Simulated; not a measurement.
The system is CuCl2.

```
Cu Cl
1.0
    -2.25486    2.25486    6.85990
     2.25486   -2.25486    6.85990
     2.25486    2.25486   -6.85990
Cu Cl
1 2
Direct
  0.00000 0.00000 0.00000
  0.00000 0.50000 0.50000
  0.50000 0.00000 0.50000
```

Measurements of this composition are mostly on another form, of space group No. 12.

Base run:

```yaml
Program: an electronic-structure code
Functional: r2SCAN
Potentials_or_basis: all-electron LAPW, scalar-relativistic
Cutoff: 286 eV (chosen from the basis error)
Basis_error_allowed: 0.002 eV/atom
k_mesh: 8 × 8 × 8
Occupations: fermi-dirac, width 0.05 eV
Spin: no spin polarisation
```

Its results: pressure -0.3 GPa.

Task: The run is repeated on the same cell with these changes: functional from r2SCAN to LDA. What comes out?

Result: Pressure -1.9 GPa.

Caveats: an odd number of electrons without spin polarisation forces a metal; a magnetic or distorted state may lie lower; the run has no spin polarisation.

Wall-clock times with 3 atoms in the input: LDA band structure, 11 s; r2SCAN band structure, 13 s. They ran on 2 threads of AMD EPYC 9R45 (Zen 5). This isn't a like-for-like benchmark. The hosts were shared with other jobs. The program was a development build.
